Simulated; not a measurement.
A relaxation computed with an electronic-structure code, from input to last step.

```yaml
crystal:
  lattice:
    - [0.0, 3.6496742632, -5.0079313348]
    - [0.0, 3.6496742632, 5.0079313348]
    - [6.5316352926, 0.0, 0.0]
  atoms:
    - { symbol: Si, position: [0.9336092449, 0.3050977928, 0.671779628] }
    - { symbol: Ti, position: [0.4441832321, 0.8097334107, 0.6759308734] }
    - { symbol: Ti, position: [0.0615982309, 0.6931579149, 0.3224308754] }
    - { symbol: Ti, position: [0.5578552202, 0.1870059255, 0.3251658097] }
    - { symbol: Ti, position: [0.9363856138, 0.8079008692, 0.8225963255] }
    - { symbol: Ti, position: [0.4380655898, 0.3059031454, 0.8184325242] }
    - { symbol: Ti, position: [0.0577332602, 0.1846966573, 0.1822099897] }
    - { symbol: Ti, position: [0.558568028, 0.6917746846, 0.1765778451] }
    - { symbol: Ti, position: [0.6949031031, 0.5459692205, 0.5510410841] }
    - { symbol: Si, position: [0.2037931931, 0.054594637, 0.5502926936] }
    - { symbol: Si, position: [0.3040655843, 0.4534459915, 0.4591815817] }
    - { symbol: Si, position: [0.802143894, 0.9463275188, 0.4563823664] }
    - { symbol: Si, position: [0.1965184989, 0.5536238277, 0.9589297469] }
    - { symbol: Si, position: [0.6979166801, 0.0448507821, 0.9555796345] }
    - { symbol: Si, position: [0.8039218822, 0.4537994815, 0.0424209004] }
    - { symbol: Si, position: [0.2937231563, 0.9454569637, 0.0460247564] }
  symmetry: { detect: false }
basis:
  ecutwfc: 420
kpoints:
  mp_grid: { grid: [2, 2, 2], shift: [0.5, 0.5, 0.5] }
hamiltonian:
  xc: pbe
scf:
  occupations: { method: gaussian, width: 0.1 }
  lower_state_search: "off"
output:
  forces: true
  stress: true
  eigenvalues: true
relax:
  adjacent_minimum: "off"
  f_tol: 0.04
  max_steps: 50
  cell: { stress_tol: 0.3 }
```

```bash
dft run input.yaml --threads 4 --pin off --max-ram 9216MiB --backend cpu --events-out ev --progress --plain --runs-dir out
```

The calculation used DFT PBE, scalar-relativistic, plane waves, PAW.

Of 10 frames 10 are shown, positions in Å and forces in eV/Å; the SCF threshold varies from step to step. Steps run on the plane waves of an earlier cell, with a Pulay correction in the pressure. The basis is chosen afresh for the last frame, the zero of the energies, and at times for earlier ones too; energy and pressure can step there, also at an unchanged geometry. Where two frames share a geometry here, they differ by under 2 meV/atom and 0.3 GPa.

```xyz
16
Lattice="0.0000 3.6497 -5.0079 0.0000 3.6497 5.0079 6.5316 0.0000 0.0000" Properties=species:S:1:pos:R:3:forces:R:3 pbc="T T T" step=1 free_energy_over_end_meV_per_atom=127.50 pressure_GPa=4.28
Si    4.3878    4.5209   -3.1475   -0.2070   -0.0542   -0.7441
Ti    4.4149    4.5764    1.8307    0.2333   -0.1057    0.6963
Ti    2.1060    2.7546    3.1628    0.3169    0.1221    0.1766
Ti    2.1239    2.7185   -1.8572   -0.3369   -0.1405    0.0728
Ti    5.3729    6.3661   -0.6434    0.2645    0.9068    0.3997
Ti    5.3457    2.7152   -0.6619    1.1444   -0.4427    0.5224
Ti    1.1901    0.8848    0.6358   -0.6300    0.2986   -0.0282
Ti    1.1533    4.5633    0.6671   -0.2016   -0.1081   -0.3488
Ti    3.5992    4.5288   -0.7459   -0.1864    0.5248   -1.1970
Si    3.5943    0.9430   -0.7472   -1.0951   -0.4873   -0.1625
Si    2.9992    2.7647    0.7481   -0.1218   -0.7826    0.0944
Si    2.9809    6.3814    0.7221    0.1796    0.2054   -0.2272
Si    6.2634    2.7378    1.7884   -0.2233   -0.0518    0.0211
Si    6.2415    2.7109   -3.2705    0.2041    0.2650    0.9710
Si    0.2771    4.5903   -1.7534    0.6054   -0.7398    0.0561
Si    0.3006    4.5226    3.2638    0.0539    0.5901   -0.3027
16
Lattice="-0.0841 3.7446 -5.0279 0.0834 3.7410 5.0253 6.5085 -0.0006 0.1092" Properties=species:S:1:pos:R:3:forces:R:3 pbc="T T T" step=2 free_energy_over_end_meV_per_atom=62.75 pressure_GPa=0.27
Si    4.3078    4.6219   -3.2675   -0.1097   -0.0146   -0.8280
Ti    4.4275    4.6820    1.9200    0.0845   -0.0119    0.2040
Ti    2.1729    2.8206    3.2010   -0.2617    0.1625    0.0838
Ti    2.0651    2.7936   -1.8367   -0.2375   -0.1413    0.1169
Ti    5.4020    6.6471   -0.4467   -0.0234    0.4493    0.3811
Ti    5.4093    2.6948   -0.4513    0.1295   -0.3560    0.3808
Ti    1.1086    0.9296    0.6569   -0.1150    0.0724   -0.0002
Ti    1.1244    4.6653    0.6673    0.2062   -0.0109   -0.1004
Ti    3.6311    4.6524   -0.8017    0.7329    0.2010   -0.7451
Si    3.4667    0.9516   -0.7302   -0.2395   -0.1035    0.1117
Si    2.9827    2.8280    0.7388    0.0100   -0.0632    0.1272
Si    2.9569    6.5237    0.7094    0.1404   -0.1335    0.1028
Si    6.2655    2.7992    1.9893   -0.2303    0.1098    0.1329
Si    6.1832    2.7973   -3.0578   -0.0529   -0.0767    0.3820
Si    0.2649    4.6931   -1.7107   -0.1087   -0.2133    0.0569
Si    0.3907    4.6614    3.2657    0.0753    0.1298   -0.4067
16
Lattice="-0.1691 3.7671 -5.0277 0.1697 3.7668 5.0275 6.5062 0.0006 0.2209" Properties=species:S:1:pos:R:3:forces:R:3 pbc="T T T" step=3 free_energy_over_end_meV_per_atom=33.51 pressure_GPa=-0.25
Si    4.2497    4.6466   -3.3873   -0.1762    0.0996    0.1348
Ti    4.4608    4.7103    2.0108   -0.0195    0.0014   -0.0657
Ti    2.1964    2.8287    3.2612   -0.2630    0.0606   -0.1200
Ti    2.0038    2.8277   -1.7739   -0.0086   -0.0713   -0.0638
Ti    5.4258    6.8010   -0.2529   -0.0151   -0.0969   -0.2446
Ti    5.4374    2.6109   -0.2558   -0.1335    0.0593   -0.1626
Ti    1.0834    0.9470    0.6718    0.1469   -0.0426    0.2512
Ti    1.1443    4.6898    0.6567    0.1246    0.0189    0.1933
Ti    3.7488    4.6948   -0.8558    0.9315    0.0467   -0.4165
Si    3.3797    0.9470   -0.6857    0.1552    0.0266    0.1402
Si    2.9927    2.8768    0.7672    0.0412    0.1467    0.1229
Si    2.9691    6.5224    0.7434    0.0682   -0.1774    0.1846
Si    6.2734    2.8220    2.1530   -0.2012    0.0010    0.2219
Si    6.1301    2.8153   -2.8747   -0.2617    0.0162    0.0558
Si    0.1818    4.7090   -1.6637   -0.3807    0.0428    0.0948
Si    0.4747    4.7072    3.2463   -0.0079   -0.1317   -0.3261
16
Lattice="-0.2073 3.7039 -5.0519 0.2081 3.7112 5.0571 6.5765 0.0007 0.2709" Properties=species:S:1:pos:R:3:forces:R:3 pbc="T T T" step=4 free_energy_over_end_meV_per_atom=17.52 pressure_GPa=-0.26
Si    4.0691    4.5840   -3.3781   -0.4466    0.0643   -0.0820
Ti    4.5283    4.6340    2.0639    0.0235    0.0227   -0.1632
Ti    2.2437    2.7297    3.2506    0.0229    0.0264    0.0348
Ti    2.0320    2.8365   -1.8109    0.1262   -0.0592    0.0509
Ti    5.5122    6.7487   -0.1656   -0.0833   -0.1550   -0.1493
Ti    5.5175    2.5138   -0.1687   -0.1440    0.1134   -0.1226
Ti    1.1472    0.9297    0.7064    0.1191   -0.0418    0.1367
Ti    1.1508    4.6170    0.6943   -0.0120    0.0327    0.0237
Ti    3.9601    4.6278   -0.8795    0.5554   -0.0096   -0.0948
Si    3.3993    0.9270   -0.6796    0.1262    0.0160   -0.0369
Si    3.0359    2.8952    0.7453   -0.0724    0.0217    0.0781
Si    3.0193    6.3521    0.7284   -0.0747   -0.0038    0.1484
Si    6.3103    2.7471    2.2528   -0.0187   -0.0859    0.1484
Si    6.1209    2.8017   -2.8027   -0.0623    0.0909    0.0332
Si    0.1265    4.6287   -1.6079   -0.0383    0.0334    0.1037
Si    0.5431    4.6360    3.2561   -0.0211   -0.0663   -0.1088
16
Lattice="-0.2181 3.6678 -5.0740 0.2175 3.6804 5.0832 6.5844 -0.0006 0.2840" Properties=species:S:1:pos:R:3:forces:R:3 pbc="T T T" step=5 free_energy_over_end_meV_per_atom=7.47 pressure_GPa=-0.08
Si    3.8701    4.5538   -3.3907   -0.4482    0.0563    0.0705
Ti    4.5546    4.5931    2.0559   -0.1005   -0.0017    0.0204
Ti    2.2751    2.6826    3.2573    0.0960   -0.0082    0.0093
Ti    2.0651    2.8267   -1.8266    0.0603   -0.0143    0.0223
Ti    5.5257    6.6948   -0.1347   -0.0250    0.0276   -0.0176
Ti    5.5284    2.4775   -0.1402   -0.0380   -0.0381   -0.0085
Ti    1.1910    0.9156    0.7269   -0.0331   -0.0003    0.0358
Ti    1.1295    4.5804    0.7228   -0.0410   -0.0036   -0.0586
Ti    4.0785    4.5871   -0.8948    0.0470   -0.0151   -0.0526
Si    3.4197    0.9154   -0.7044    0.0989   -0.0130   -0.1429
Si    3.0244    2.9051    0.7291   -0.0016    0.0677   -0.0234
Si    3.0125    6.2590    0.7213   -0.0010   -0.0465   -0.0005
Si    6.3045    2.6878    2.3039    0.0518   -0.0901    0.0547
Si    6.0961    2.8086   -2.7811    0.0553    0.0787    0.0672
Si    0.1308    4.5842   -1.5761    0.3071   -0.0078    0.0374
Si    0.5622    4.5927    3.2724   -0.0280    0.0083   -0.0136
16
Lattice="-0.2227 3.6506 -5.0729 0.2227 3.6587 5.0788 6.6090 -0.0001 0.2905" Properties=species:S:1:pos:R:3:forces:R:3 pbc="T T T" step=6 free_energy_over_end_meV_per_atom=2.11 pressure_GPa=0.35
Si    3.6904    4.5485   -3.3682   -0.1065    0.0273    0.1035
Ti    4.5770    4.5687    2.0444   -0.0103   -0.0079    0.0236
Ti    2.3153    2.6611    3.2421    0.0140    0.0554    0.0294
Ti    2.0989    2.8115   -1.8338   -0.0571   -0.0659    0.0258
Ti    5.5458    6.6660   -0.1185    0.0409    0.0590    0.0501
Ti    5.5441    2.4548   -0.1249    0.0850   -0.0483    0.0707
Ti    1.2191    0.9077    0.7285   -0.1554    0.0141   -0.0349
Ti    1.1229    4.5575    0.7330   -0.0761   -0.0068   -0.0163
Ti    4.1571    4.5622   -0.8996   -0.0176    0.0041   -0.2357
Si    3.4548    0.9100   -0.7222   -0.0135   -0.0405   -0.0280
Si    3.0282    2.9229    0.7056   -0.0036    0.0263   -0.0348
Si    3.0185    6.1982    0.7035    0.0373   -0.0200   -0.0458
Si    6.3318    2.6483    2.3252    0.0360   -0.0385   -0.0098
Si    6.1148    2.8169   -2.7583    0.0601    0.0463    0.0708
Si    0.1805    4.5612   -1.5593    0.1486   -0.0434   -0.0146
Si    0.5709    4.5628    3.2694    0.0181    0.0387    0.0460
16
Lattice="-0.2663 3.6488 -5.0603 0.2656 3.6476 5.0594 6.6756 -0.0007 0.3468" Properties=species:S:1:pos:R:3:forces:R:3 pbc="T T T" step=7 free_energy_over_end_meV_per_atom=0.70 pressure_GPa=0.07
Si    3.5784    4.5538   -3.3373   -0.0450   -0.0031    0.0612
Ti    4.6517    4.5572    2.0573   -0.0903   -0.0176   -0.0065
Ti    2.3644    2.6864    3.2412   -0.0303   -0.0918   -0.0532
Ti    2.0992    2.7698   -1.8189   -0.0302    0.0930   -0.0505
Ti    5.6058    6.6501   -0.0311    0.1134   -0.0256   -0.0754
Ti    5.6051    2.4555   -0.0306    0.1235    0.0111   -0.0746
Ti    1.2246    0.9039    0.7274    0.0376    0.0076    0.0041
Ti    1.1205    4.5519    0.7461    0.0617    0.0045    0.0294
Ti    4.2394    4.5508   -0.9517   -0.1009    0.0154    0.0699
Si    3.5043    0.9043   -0.6892   -0.0057    0.0019   -0.0262
Si    3.0601    2.9557    0.6879   -0.0333    0.0063    0.0321
Si    3.0605    6.1497    0.6864   -0.0478   -0.0063    0.0243
Si    6.4186    2.6346    2.4008    0.0475   -0.0026    0.0349
Si    6.1550    2.8221   -2.6602    0.0482   -0.0010    0.0331
Si    0.2196    4.5521   -1.5426   -0.0299    0.0138   -0.0403
Si    0.5916    4.5531    3.2791   -0.0187   -0.0053    0.0378
16
Lattice="-0.2573 3.6556 -5.0601 0.2568 3.6570 5.0612 6.6687 -0.0005 0.3353" Properties=species:S:1:pos:R:3:forces:R:3 pbc="T T T" step=8 free_energy_over_end_meV_per_atom=0.41 pressure_GPa=-0.06
Si    3.5830    4.5613   -3.3338    0.0225    0.0026    0.0007
Ti    4.6259    4.5652    2.0432    0.0452   -0.0008    0.0109
Ti    2.3471    2.6767    3.2355    0.0398    0.0158    0.0151
Ti    2.0895    2.7934   -1.8242    0.0427   -0.0162    0.0114
Ti    5.6150    6.6576   -0.0479   -0.0445    0.0167   -0.0040
Ti    5.6163    2.4674   -0.0497   -0.0491   -0.0076   -0.0019
Ti    1.2260    0.9076    0.7288   -0.0056    0.0002   -0.0153
Ti    1.1375    4.5617    0.7446   -0.0456   -0.0003   -0.0374
Ti    4.2073    4.5641   -0.9348    0.0485   -0.0095   -0.0143
Si    3.5009    0.9067   -0.7006   -0.0035    0.0005   -0.0048
Si    3.0538    2.9452    0.6884    0.0140    0.0214   -0.0040
Si    3.0506    6.1810    0.6885    0.0236   -0.0209   -0.0037
Si    6.4227    2.6539    2.3861   -0.0297   -0.0324   -0.0004
Si    6.1690    2.8138   -2.6757   -0.0334    0.0359    0.0089
Si    0.2020    4.5635   -1.5467    0.0024   -0.0082    0.0327
Si    0.5985    4.5629    3.2850   -0.0275    0.0029    0.0062
16
Lattice="-0.2596 3.6478 -5.0655 0.2597 3.6475 5.0652 6.6732 0.0001 0.3386" Properties=species:S:1:pos:R:3:forces:R:3 pbc="T T T" step=9 free_energy_over_end_meV_per_atom=0.26 pressure_GPa=-0.02
Si    3.5838    4.5529   -3.3376    0.0061   -0.0040    0.0001
Ti    4.6386    4.5537    2.0529   -0.0028   -0.0049   -0.0064
Ti    2.3557    2.6735    3.2393   -0.0047    0.0030   -0.0001
Ti    2.0962    2.7832   -1.8264   -0.0063   -0.0021    0.0014
Ti    5.6145    6.6444   -0.0465    0.0087   -0.0014    0.0092
Ti    5.6147    2.4604   -0.0460    0.0096   -0.0017    0.0082
Ti    1.2286    0.9046    0.7257   -0.0048   -0.0001    0.0025
Ti    1.1282    4.5520    0.7457    0.0077    0.0024    0.0071
Ti    4.2215    4.5515   -0.9429   -0.0145    0.0052   -0.0049
Si    3.5029    0.9052   -0.6977    0.0073   -0.0033    0.0034
Si    3.0566    2.9469    0.6894   -0.0015    0.0048    0.0031
Si    3.0568    6.1577    0.6884   -0.0058   -0.0013    0.0040
Si    6.4218    2.6367    2.3921   -0.0004    0.0165   -0.0029
Si    6.1625    2.8203   -2.6734    0.0012   -0.0148   -0.0061
Si    0.2097    4.5521   -1.5434   -0.0028    0.0037   -0.0137
Si    0.5936    4.5523    3.2841    0.0029   -0.0019   -0.0049
16
Lattice="-0.2596 3.6478 -5.0655 0.2597 3.6475 5.0652 6.6732 0.0001 0.3386" Properties=species:S:1:pos:R:3:forces:R:3 pbc="T T T" step=10 free_energy_over_end_meV_per_atom=0.00 pressure_GPa=0.01
Si    3.5838    4.5529   -3.3376    0.0058   -0.0040   -0.0001
Ti    4.6386    4.5537    2.0529   -0.0026   -0.0049   -0.0063
Ti    2.3557    2.6735    3.2393   -0.0049    0.0029   -0.0003
Ti    2.0962    2.7832   -1.8264   -0.0066   -0.0021    0.0012
Ti    5.6145    6.6444   -0.0465    0.0089   -0.0013    0.0094
Ti    5.6147    2.4604   -0.0460    0.0098   -0.0018    0.0084
Ti    1.2286    0.9046    0.7257   -0.0047   -0.0001    0.0025
Ti    1.1282    4.5520    0.7457    0.0075    0.0024    0.0068
Ti    4.2215    4.5515   -0.9429   -0.0147    0.0052   -0.0052
Si    3.5029    0.9052   -0.6977    0.0073   -0.0033    0.0038
Si    3.0566    2.9469    0.6894   -0.0015    0.0046    0.0032
Si    3.0568    6.1577    0.6884   -0.0058   -0.0011    0.0040
Si    6.4218    2.6367    2.3921    0.0000    0.0164   -0.0025
Si    6.1625    2.8203   -2.6734    0.0016   -0.0148   -0.0056
Si    0.2097    4.5521   -1.5434   -0.0028    0.0037   -0.0138
Si    0.5936    4.5523    3.2841    0.0025   -0.0019   -0.0055
```

The run took 64 s on 4 threads of Intel(R) Xeon(R) Processor @ 2.50GHz (Skylake/Cascade Lake) (shared host), peak memory 0.7 GiB.

The k mesh is coarse.